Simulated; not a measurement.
**AlRh: stress in a strained cell**

Aim: deform AlRh (z strained by -4 % at fixed volume) and compute stress, forces and field gradients with LAPW, PAW and all-electron datasets made for the crystal.

Program: an electronic-structure code. Level of theory: DFT r²SCAN, scalar-relativistic. These are calculated values, not measurements.

### 1 The starting structure

The structure is cubic, space group Pm-3m (No. 221). Conventional cell: a = 2.977 Å, b = 2.977 Å, c = 2.977 Å, α = 90.00°, β = 90.00°, γ = 90.00°. Al (site symmetry m-3m) has 8 Rh at 2.58 Å as nearest neighbours. Rh (site symmetry m-3m) has 8 Al at 2.58 Å as nearest neighbours.

As a file:

```
CELL_PARAMETERS angstrom
2.97732 0.00000 0.00000
0.00000 2.97732 0.00000
0.00000 0.00000 2.97732
ATOMIC_POSITIONS crystal
Al 0.00000 0.00000 0.00000
Rh 0.50000 0.50000 0.50000
```

Atoms are numbered in the order of the input: Al1, Rh2.

### 2 The deformed structure

Space group Pm-3m before, P4/mmm after.

### 3 LAPW, all electrons

input.yaml

```yaml
crystal:
  lattice:
    - [3.0387170215, 0.0, 0.0]
    - [0.0, 3.0387170215, 0.0]
    - [0.0, 0.0, 2.8582295712]
  atoms:
    - { symbol: Al, position: [0.0, 0.0, 0.0] }
    - { symbol: Rh, position: [0.5, 0.5, 0.5] }
kpoints:
  mp_grid: { grid: [11, 11, 11] }
scf:
  occupations: { method: fermi_dirac, width: 0.03 }
hamiltonian:
  xc: r2scan
  pseudopotentials: { kind: all_electron, lapw: { basis_error: 0.0005 } }
output:
  forces: true
  stress: true
  eigenvalues: true
```

Log, cut to the lines that bear on the results:

```text
LAPW: plane waves up to 8.351 Å⁻¹, error target 5.0e-4 eV per atom; small_component_spin mean_spin; Al in spheres of 1.166 Å, 11 of its electrons in bands, Dirac shells []; Rh in spheres of 1.414 Å, 27 of its electrons in bands, Dirac shells []
[...]
Pseudopotentials: kind: all_electron
Pseudopotential: Al, LAPW, valence charge 11, Koelling and Harmon's equation, gaussian nucleus
Pseudopotential: Rh, LAPW, valence charge 27, Koelling and Harmon's equation, gaussian nucleus
Functional definition: r2SCAN
[...]
Crystal: 2 atoms, lattice volume = 26.392 Å³
Basis set: ecut = 265.70151945836847 eV, 255 PW (Γ), exchange–correlation at level 3
Bands: 23, of which v1, the nominal top of the filled ones, is band 19 counted from 1 (18 counted from 0)
Symmetry: 16 space group operations
Space group: P4/mmm (ITA 123), of the structure as read, at distance tolerance 3.0e-5 Å
k-points: 126 of 1331
[...]
SCF iter   1: F=—  HF=-136818.970158 eV  |F-HF|=—  |Δ(HF+E_count)|=         —  Δρ=2.68e-2  dr2=1.04e-1  dr2_τ=7.79e-1  ethr=2.70e-4  ⟨swp⟩=2.9  Hψ=19643  notcnv=0
[...]
the basis was enlarged: its passes take 4.7 MiB over the memory plan, 1 of 1 planned eigensolver slots
[...]
SCF iter   7: F=-136818.720042 eV  HF=-136818.720042 eV  |F-HF|=3.51e-8  |Δ(HF+E_count)|=   8.02e-7  Δρ=4.88e-6  dr2=3.64e-9  dr2_τ=4.43e-10  ethr=1.11e-9  ⟨swp⟩=3.0  Hψ=8718  notcnv=0
[...]
SCF converged after 7 iterations
Free energy (F): -136818.720042 eV
[...]
E sigma→0 (E₀):  -136818.719004 eV
Entropy (-TS):   -0.002076 eV (-1.038 meV/atom)
Fermi energy:    19.316606 eV
[...]
--- Forces (eV/Å), atoms counted from 1 ---
  atom   1  Al    -0.00000000     0.00000000     0.00000000
  atom   2  Rh     0.00000000    -0.00000000    -0.00000000
[...]
--- Stress (GPa, compression-positive) ---
       -4.253059      -0.000000      -0.000000
       -0.000000      -4.253059      -0.000000
       -0.000000      -0.000000      11.287462
  P = ⅓ Tr σ = 0.9271 GPa (9.271 kbar)
--- Band table (eV; the first three rows and the last of 126) ---
  k-point 0: bands = ["-280.6095", "-280.6028", "-280.5932", "-280.5885", "-280.5885", "-87.5976", "-61.8396", "-47.2876", "-47.2845", "-47.2845", "-28.9282", "-28.9282", "-28.8107", "7.9144", "14.1220", "14.1547", "17.2334", "17.6464", "17.6464", "24.0742", "24.0742", "26.1777", "29.1137"]
[...]
```

It took 23 s on 1 thread, shared host.

Read from it: pressure 0.93 GPa; no gap.

### 4 Frozen-core PAW

input.yaml: that of step 3 with these lines changed.

```diff
@@ -14,3 +14,3 @@
   xc: r2scan
-  pseudopotentials: { kind: all_electron, lapw: { basis_error: 0.0005 } }
+  pseudopotentials: { kind: paw }
 output:
@@ -19 +19,2 @@
   eigenvalues: true
+  efg: { contact_densities: true }
```

Log, cut to the lines that bear on the results:

```text
Rh: output.efg is read without spin–orbit coupling, which moves field gradients at and beside such atoms by some per cent and up to a factor of two; PAW files take it under magnetization.noncollinear and magnetization.spin_orbit
[...]
Pseudopotentials: kind: paw
Pseudopotential: Al, paw, valence charge 3, recommended cutoff 500 eV (meta_gga)
Pseudopotential: Rh, paw, valence charge 17, recommended cutoff 500 eV (meta_gga)
Functional definition: r2SCAN
[...]
Crystal: 2 atoms, lattice volume = 26.392 Å³
Basis set: ecut = 500 eV, 699 PW (Γ), exchange–correlation on 96×96×96 points (64 copies of the dense FFT grid, shifted against one another)
Bands: 14, of which v1, the nominal top of the filled ones, is band 10 counted from 1 (9 counted from 0)
Symmetry: 16 space group operations
Space group: P4/mmm (ITA 123), of the structure as read, at distance tolerance 3.0e-5 Å
k-points: 126 of 1331
[...]
--- Forces (eV/Å), atoms counted from 1 ---
  atom   1  Al     0.00000000     0.00000000     0.00000000
  atom   2  Rh     0.00000000    -0.00000000    -0.00000000
[...]
--- Stress (GPa, compression-positive) ---
       -4.438381      -0.000000      -0.000000
       -0.000000      -4.438381      -0.000000
       -0.000000      -0.000000      11.119344
  P = ⅓ Tr σ = 0.7475 GPa (7.475 kbar)
--- PAW observables at the nuclei: V_zz in 10²¹ V/m², potentials from the cell's mean, atoms counted from 1 ---
  atom   1  Al V_zz =    -0.022990   η = 0.0000   by run symmetry: allowed
            electrostatic potential = -1238.588894 V   contact ρ = 10064.910927 e/Å³
  atom   2  Rh V_zz =    -6.761009   η = 0.0000   by run symmetry: allowed
            electrostatic potential = -7024.119231 V   contact ρ = 789332.958637 e/Å³
--- Band table (eV; the first three rows and the last of 126) ---
  k-point 0: bands = ["-64.1324", "-31.2284", "-31.2284", "-31.1096", "5.6207", "11.8178", "11.8510", "14.9290", "15.3424", "15.3424", "21.7794", "21.7794", "23.8821", "26.7545"]
[...]
```

Run time: 6.7 s. Hardware: 1 thread, shared host.

In short: pressure 0.75 GPa; no gap; Vzz Al1 -0.02 (η = 0.00), Rh2 -6.76 (η = 0.00) (10²¹ V/m²).

### 5 All-electron PAW on datasets made for the crystal

input.yaml: that of step 4 with these lines changed.

```diff
@@ -14,3 +14,3 @@
   xc: r2scan
-  pseudopotentials: { kind: paw }
+  pseudopotentials: { kind: all_electron, datasets: crystal }
 output:
```

Log, cut to the lines that bear on the results:

```text
[...]
band count auto-derived: 19 (N_el = 28.0; filled up to band 14; 18 by the electrons, moments and atoms)
Rh: output.efg is read without spin–orbit coupling, which moves field gradients at and beside such atoms by some per cent and up to a factor of two; PAW files take it under magnetization.noncollinear and magnetization.spin_orbit
[...]
Pseudopotentials: kind: all_electron
Pseudopotential: Al, paw, valence charge 11, recommended cutoff 280 eV (normal), Koelling and Harmon's equation, gaussian nucleus
Pseudopotential: Rh, paw, valence charge 17, recommended cutoff 280 eV (normal), Koelling and Harmon's equation, gaussian nucleus
Functional definition: r2SCAN
[...]
Crystal: 2 atoms, lattice volume = 26.392 Å³
Basis set: ecut = 280 eV, 271 PW (Γ), exchange–correlation on 72×72×72 points (27 copies of the dense FFT grid, shifted against one another)
[...]
  atom   1  Al    -0.00000000     0.00000000     0.00000000
  atom   2  Rh    -0.00000000    -0.00000000    -0.00000000
[...]
--- Stress (GPa, compression-positive) ---
       -4.287800      -0.000000      -0.000000
       -0.000000      -4.287800      -0.000000
       -0.000000      -0.000000      11.253380
  P = ⅓ Tr σ = 0.8926 GPa (8.926 kbar)
--- PAW observables at the nuclei: V_zz in 10²¹ V/m², potentials from the cell's mean, atoms counted from 1 ---
  atom   1  Al V_zz =    -0.027546   η = 0.0000   by run symmetry: allowed
            electrostatic potential = -1239.215027 V   contact ρ = 10068.524530 e/Å³
  atom   2  Rh V_zz =    -6.785352   η = 0.0000   by run symmetry: allowed
            electrostatic potential = -7024.815537 V   contact ρ = 788624.879912 e/Å³
--- Band table (eV; the first three rows and the last of 126) ---
  k-point 0: bands = ["-87.5975", "-61.8406", "-47.2875", "-47.2845", "-47.2845", "-28.9288", "-28.9288", "-28.8114", "7.9135", "14.1214", "14.1540", "17.2330", "17.6460", "17.6460", "24.0732", "24.0732", "26.1767"]
[...]
```

Wall time 22 s (1 thread, shared host).

This run gives: pressure 0.89 GPa; no gap; Vzz Al1 -0.03 (η = 0.00), Rh2 -6.79 (η = 0.00) (10²¹ V/m²).

### 6 Side by side

Stress (GPa, compression positive):

| method | xx | yy | zz | yz | xz | xy |
| --- | --- | --- | --- | --- | --- | --- |
| LAPW | -4.25 | -4.25 | 11.29 | 0.00 | 0.00 | 0.00 |
| PAW | -4.44 | -4.44 | 11.12 | 0.00 | 0.00 | 0.00 |
| crystal datasets | -4.29 | -4.29 | 11.25 | 0.00 | 0.00 | 0.00 |

```
          method  pressure (GPa)  Vzz Al1 (10²¹ V/m²)  Vzz Rh2 (10²¹ V/m²)  SCF cycles, all passes   time
            LAPW            0.93                    –                    –                       7   23 s
             PAW            0.75                -0.02                -6.76                       7  6.7 s
crystal datasets            0.89                -0.03                -6.79                      11   22 s
```

### 7 Outcome

| quantity | value |
| --- | --- |
| pressure | LAPW 0.93, PAW 0.75, crystal datasets 0.89 GPa |
| largest shear or deviatoric stress (LAPW) | 10.36 GPa |

What this shows: The largest part of the stress beyond the pressure is 10.36 GPa in size, in the zz component; the atoms are carried along and not relaxed. No run of the undeformed cell stands beside it, so the pressure holds what the given cell had before the change. PAW: stress within 0.19 GPa of LAPW. Crystal datasets: stress within 0.03 GPa of LAPW.
